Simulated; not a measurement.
The system is CuNi.

```
Cu Ni
1.0
     1.23899    0.71533    4.07152
    -1.23899    0.71533    4.07152
     0.00000   -1.43066    4.07152
Cu Ni
1 1
Direct
  0.02758 0.99461 0.99062
  0.48081 0.51947 0.49737
```

The cell comes from a database or a generator and needn't be the stable form of this composition.

The cell isn't the ideal one: atoms moved at random, drawn with an rms of 0.05 Å.

Below is the output of the program for this cell. Logs are shortened: lines on timing, memory, paths and dates and some standing lists are left out, and cuts for length are marked.

```text
Warning: RAYON_NUM_THREADS=2 ignored (pool sized by the plan → 2); use --threads N
basis.fft_grid_basis auto: the FFT boxes are laid along the combinations [[1, -1, 0], [0, 1, 0], [0, -1, 1]] of the cell's own vectors, 2.478, 4.316 and 2.478 Å long. The dense box has 18×30×18 points. Along the cell's own vectors, as sized, it would have 30×30×30, 2.78 times as many. basis.fft_grid_basis: typed keeps the cell's own vectors: state it where this run's energies or levels are differenced outside the engine with another run's, or held beside a run that keeps those vectors. Those combinations have planes normal to reciprocal vector 3, as the cell's own vectors have. Each planar average written beside output.write_density, output.write_potential has a row for each plane of the box: 18. The volumetric files lie along those combinations, not along the cell's own vectors: a cube or XSF file states them, and fields.json those of NumPy files.
Engine: dft, aarch64-unknown-linux-gnu
Pseudopotentials: kind: paw
Pseudopotential: Cu, paw, valence charge 19, recommended cutoff 420 eV (normal), Cu.paw
Pseudopotential: Ni, paw, valence charge 18, recommended cutoff 420 eV (normal), Ni.paw
Functional definition: PBE
  parameter kappa = 0.804
  parameter beta = 0.06672455060314922
  exchange = pbe_x(kappa = kappa, mu = beta*pi^2/3)
  correlation = pbe_c(beta = beta)
Crystal: 2 atoms, lattice volume = 21.651 Å³
Basis set: ecut = 420 eV, 391 PW (Γ), FFT grids on a1−a2, a2, −a2+a3, exchange–correlation on 36×60×36 points (8 copies of the dense FFT grid, shifted against one another)
Bands: 24, of which v1, the nominal top of the filled ones, is band 19 counted from 1 (18 counted from 0)
Symmetry: 1 space group operations
Space group: P1 (ITA 1), of the structure as read, at distance tolerance 2.8e-5 Å
Magnetic group: BNS 1.1 (UNI 1), of the structure as read, at distance tolerance 2.8e-5 Å
k-points: 868 of 1728 (time reversal used)
Non-local potential: Cu, projectors of the file, l = 0: 3, l = 1: 2, l = 2: 3, l = 3: 1
Non-local potential: Ni, projectors of the file, l = 0: 3, l = 1: 2, l = 2: 3, l = 3: 1
PAW form: soft (Blöchl's): semilocal exchange-correlation on the pseudo side does not see the compensation charge
PAW one-centre angular grid: Cu, 590 points (default); XC on 64 Gauss nodes
PAW one-centre angular grid: Ni, 590 points (default); XC on 64 Gauss nodes
Initial density: superposition of atomic densities (chi_scale 0.1, normalization cell)
Starting moments: Σ|m| = 1.6 μB on 2 of 2 sites
[... 33 lines left out ...]
SCF converged after 17 iterations
Magnetization: 0.0000 μB (18.5000 up, 18.5000 down)
Absolute magnetization: 0.0000 μB (∫|ρ↑−ρ↓|, with the PAW one-centre terms)
Spin contamination: 0.0000 ħ² per cell (⟨S²⟩ above its minimum at these occupations)
Per-site moments (μB) at R_I (Å): [(5.053461094156419e-8, 0.9907356260495835), (1.3237957934476019e-6, 0.9907356260495835)]
Free energy (F): -12464.817855 eV
Harris-Foulkes:  -12464.817855 eV  (|F-HF|=3.09e-11)
Internal energy: -12464.806145 eV  (E = F + TS)
E sigma→0 (E₀):  -12464.812000 eV
Entropy (-TS):   -0.011710 eV (-5.855 meV/atom)
Fermi energy:    18.281118 eV
--- Per-component energies (eV) ---
  E_band       = -607.075632
  E_kinetic    = 584.379226
  E_local      = -7338.564578  (includes V_loc(G=0)·N_el)
  E_nonlocal   = 1025.724758
  E_hartree    = 3162.277564
  E_xc         = -175.215847
  E_vxc        = -226.094088  (∫ρ·V_xc dr)
  E_paw        = -3292.614921  (= ΣΔE_a)
  E_vpaw       = -977.077124  (= ΣTr[D̂ρ^β])
  E_aug_tail   = 0.000862  (compensation charges beyond the density's cutoff)
  E_ewald      = -6430.793208
  E_smearing   = -0.011710  (= −TS)
  E_closure    = 0.000000  (closes the sum)
  Σ components = -12464.817855   (vs F -12464.817855, Δ=0.00e0)
--- Forces (eV/Å), atoms counted from 1 ---
  atom   1  Cu    -0.19484308    -0.05181291    -0.65900321
  atom   2  Ni     0.19484303     0.05181290     0.65900248
  max |Σ_I F_I| component: 7.33e-7 eV/Å
--- Stress (GPa, compression-positive) ---
        8.444150      -0.393034       0.310922
       -0.393034       8.729673      -0.161759
        0.310922      -0.161759      10.284813
  P = ⅓ Tr σ = 9.1529 GPa (91.529 kbar)
--- Band table (eV; the first three rows and the last of 1736) ---
  k-point 0 ↑: bands = ["-94.2412", "-84.6053", "-51.6174", "-51.5483", "-51.5450", "-44.9790", "-44.9752", "-44.8699", "8.8563", "13.3194", "15.3587", "15.3604", "15.9280", "15.9409", "15.9510", "16.9364", "16.9450", "17.6074", "17.9997", "18.0153", "23.5198", "40.4726", "41.9274", "42.5841"]
  k-point 1 ↑: bands = ["-94.2403", "-84.6037", "-51.6164", "-51.5555", "-51.5477", "-44.9901", "-44.9791", "-44.8685", "9.1056", "13.4658", "15.2858", "15.4481", "15.7489", "15.9582", "16.0115", "16.7351", "17.0035", "17.1105", "17.9719", "18.9607", "23.6212", "38.6251", "41.0759", "41.2769"]
  k-point 2 ↑: bands = ["-94.2378", "-84.5993", "-51.6136", "-51.5768", "-51.5533", "-45.0224", "-44.9873", "-44.8645", "9.8337", "13.8517", "15.0917", "15.3264", "15.6918", "15.9849", "16.0898", "16.4189", "16.8674", "17.2066", "17.8857", "20.2488", "24.0067", "34.6989", "38.2848", "39.3917"]
  k-point 867 ↓: bands = ["-94.2413", "-84.6053", "-51.6165", "-51.5483", "-51.5450", "-44.9791", "-44.9753", "-44.8717", "10.8115", "11.4054", "14.9936", "15.4271", "15.4438", "16.0770", "16.2944", "16.3289", "16.6347", "16.6631", "17.7874", "17.7973", "31.7324", "32.6411", "41.7511", "41.9982"]
```

Write the input and the command behind it.

Single point with PBE, collinear spin, ferromagnetic start. The files as run (others can give the same):

input.yaml
```yaml
crystal:
  lattice:
    - [1.2389857026, 0.7153287289, 4.0715166638]
    - [-1.2389857026, 0.7153287289, 4.0715166638]
    - [0.0, -1.4306574578, 4.0715166638]
  atoms:
    - { symbol: Cu, position: [0.02758, -0.005391, -0.009385], spin: 0.6 }
    - { symbol: Ni, position: [0.480815, 0.519471, 0.497366], spin: 1.0 }
hamiltonian:
  xc: pbe
  pseudopotentials: { kind: paw }
magnetization:
  spin_polarized: true
kpoints:
  mp_grid: { grid: [12, 12, 12] }
scf:
  occupations: { method: fermi_dirac, width: 0.05 }
output:
  forces: true
  stress: true
  eigenvalues: true
  write_density: true
  write_potential: true
  elf: true
  volumetric_format: npy
```

Potentials or basis: built-in PAW.
Command:
```console
$ dft run input.yaml --threads 2 --pin off --max-ram 5120MiB --backend cpu --events-out ev --progress --plain --runs-dir out
```

Caveat: the starting moments weren't kept.

Run time: the PBE single point behind this (2 atoms in its input) needed 3.5 min on 2 threads of Arm Neoverse V1, with a peak memory of 3.1 GiB. The host was shared, so the time is rough. The program was a development build.
